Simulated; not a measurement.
# K2LiAlH6: the cell at several levels of theory

An exercise on one series of results from a longer session: the logs are not shown, and one member is left open.

The runs shown are made with an electronic-structure code. PAW datasets, plane waves, zero pressure. Calculated at 0 K for a non-magnetic cell.

## The system as given

The symmetry is Fm-3m (No. 225, cubic); a = 7.761 Å in the conventional setting, 11.69 Å³ an atom. K has 12 H at 2.75 Å; Li has 6 H at 2.11 Å; Al has 6 H at 1.77 Å; H has 1 Al at 1.77 Å and 1 Li at 2.11 Å.

As a file:

```cif
data_structure
_symmetry_space_group_name_H-M 'P 1'
_symmetry_Int_Tables_number 1
_cell_length_a 5.4876
_cell_length_b 5.4876
_cell_length_c 5.4876
_cell_angle_alpha 60.000
_cell_angle_beta 60.000
_cell_angle_gamma 60.000
_cell_volume 116.85
loop_
_atom_site_label
_atom_site_type_symbol
_atom_site_fract_x
_atom_site_fract_y
_atom_site_fract_z
_atom_site_occupancy
K1 K 0.75000 0.75000 0.75000 1
K2 K 0.25000 0.25000 0.25000 1
Li1 Li 0.50000 0.50000 0.50000 1
Al1 Al 0.00000 0.00000 0.00000 1
H1 H 0.77211 0.22789 0.22789 1
H2 H 0.77211 0.22789 0.77211 1
H3 H 0.22789 0.77211 0.77211 1
H4 H 0.22789 0.77211 0.22789 1
H5 H 0.22789 0.22789 0.77211 1
H6 H 0.77211 0.77211 0.22789 1
```

The first run:

input.yaml

```yaml
crystal:
  lattice:
    - [0.0, 3.8803495304, 3.8803495304]
    - [3.8803495304, 0.0, 3.8803495304]
    - [3.8803495304, 3.8803495304, 0.0]
  atoms:
    - { symbol: K, position: [0.75, 0.75, 0.75] }
    - { symbol: K, position: [0.25, 0.25, 0.25] }
    - { symbol: Li, position: [0.5, 0.5, 0.5] }
    - { symbol: Al, position: [0.0, 0.0, 0.0] }
    - { symbol: H, position: [0.77210736, 0.22789264, 0.22789264] }
    - { symbol: H, position: [0.77210736, 0.22789264, 0.77210736] }
    - { symbol: H, position: [0.22789264, 0.77210736, 0.77210736] }
    - { symbol: H, position: [0.22789264, 0.77210736, 0.22789264] }
    - { symbol: H, position: [0.22789264, 0.22789264, 0.77210736] }
    - { symbol: H, position: [0.77210736, 0.77210736, 0.22789264] }
kpoints:
  mp_grid: { grid: [6, 6, 6] }
hamiltonian:
  xc: pbe
scf:
  occupations: { method: fermi_dirac, width: 0.02 }
relax:
  f_tol: 0.005
  cell: {}
output:
  write_density: true
  write_potential: true
  elf: true
  volumetric_format: npy
```

On the command line:

```bash
$ dft run input.yaml --threads 4 --pin off --max-ram 7372MiB --backend cpu --events-out ev --progress --plain --runs-dir out
```

Among the steps run: Relaxing with PBE; Relaxation with r2SCAN; Relaxing with PBEsol; Relaxing with LDA.

One table of the session follows, with a row left open; its other results are not shown here.

| level | a (Å) | volume (Å³/atom) |
| --- | --- | --- |
| PBE | 7.830 | 12.001 |
| r2SCAN | ? | ? |
| PBEsol | 7.714 | 11.474 |
| LDA | 7.573 | 10.858 |

Estimate the missing values for r2SCAN.

As computed: a (Å): 7.777; volume (Å³/atom): 11.758. In the column «a (Å)» it lies between PBEsol (7.714) and PBE (7.830).

In words: From the start to the first minimum the volume moved by +2.7 %. LDA gives the smallest cell and PBE the largest; they differ by 10.5 % in volume, a mean of 3.4 % in length.

Wall times with 10 atoms in the input: PBEsol relaxation, 5.5 s; PBE relaxation, 6.7 s; LDA relaxation, 7.3 s; r2SCAN relaxation, 13 s. They ran on 4 threads of Intel Xeon at 2.7 GHz. Each time covers all that its run computed. The hosts were shared, so the times are rough. The program was a development build.
